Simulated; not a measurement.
Zr$_{3}$Si$_{2}$: equilibrium cell

Method: plane-wave DFT with PAW (420 eV, 500 eV for r²SCAN). Each run relaxes cell and atoms to zero pressure from this start:

```
Zr Si
1.0
     7.10277    0.00000    0.00000
     0.00000    7.10277    0.00000
     0.00000    0.00000    3.71374
Zr Si
6 4
Direct
  0.17407 0.67407 0.50000
  0.82593 0.32593 0.50000
  0.32593 0.17407 0.50000
  0.67407 0.82593 0.50000
  0.00000 0.00000 0.00000
  0.50000 0.50000 0.00000
  0.62185 0.12185 0.00000
  0.37815 0.87815 0.00000
  0.87815 0.62185 0.00000
  0.12185 0.37815 0.00000
```

The Γ-centred k-mesh is 6×6×10. The occupation rule is Gaussian smearing, 0.1 eV and the spin treatment is unpolarised.

Lengths are those of the conventional cell, space group P4/mbm.

```csv
functional,a (Å),c (Å),volume (Å³/atom),gap on mesh (eV)
LDA,7.021,3.614,17.82,metal
PBEsol,7.066,3.644,18.19,metal
PBE,7.121,3.695,18.74,metal
r2SCAN,7.108,3.705,18.72,metal
```

Cost: 4 runs of about 35 core-minutes in all, on Intel Xeon Processor @ 2.50GHz (Skylake/Cascade Lake) (shared hosts).